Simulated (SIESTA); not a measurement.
## TiPt under changes of volume

One of the cells (16.261 Å³/atom); the others are scaled copies at fixed shape and fractional positions:

```
Pt Ti
1.0
     3.19200    0.00000    0.00000
     0.00000    3.19200    0.00000
     0.00000    0.00000    3.19200
Pt Ti
1 1
Direct
  0.00000 0.00000 0.00000
  0.50000 0.50000 0.50000
```

```yaml
Program: SIESTA 5.4.2
Functional: PBEsol
Potentials_or_basis: PseudoDojo 0.4 standard (PBEsol files)
Basis: DZP (energy shift 0.003 Ry; two zetas on semicore shells)
Grid_cutoff: 800 Ry
Energy_shift: 0.003 Ry
k_mesh: 8 × 8 × 8
Occupations: fermi-dirac, width 0.05 eV
Spin: no spin polarisation
```

```tsv
volume (Å³/atom)	energy over the lowest point (meV/atom)	pressure (GPa)
15.286	?	?
15.611	0.00	-1.0
15.936	6.20	-5.0
16.261	20.11	-8.5
16.587	40.56	-11.5
16.912	66.73	-14.2
17.237	98.06	-16.6
```

Problem. What does the run at 15.286 Å³/atom give?

Solution. Energy over the lowest point 2.26 meV/atom; pressure 3.4 GPa.

Worked out: A Birch-Murnaghan fit of order 3 (a polynomial in V^(-2/3)) to the other rows has its minimum at 15.53 Å³/atom, just outside them, with B0 = V·E''(V) = 209 GPa and B' = 5.3. It gives 2.32 meV/atom at 15.286 Å³/atom, against the run's 2.26, and -dE/dV = 3.5 GPa, against 3.4.

Energies are extrapolated to zero smearing.

Caveats: short orbitals over semicore shells can move pressures by several GPa; the basis of atomic orbitals isn't converged, which shifts pressures, moduli and gaps.

Cost: 7 timed runs behind this (PBEsol single point; inputs of 2 atoms) needed 42 to 50 s of wall time each (median 47 s), on one thread of AMD EPYC 9R45 (Zen 5). Launch command of the longest: `siesta TiPt.fdf > TiPt.out 2>&1`. The hosts were shared with other jobs.
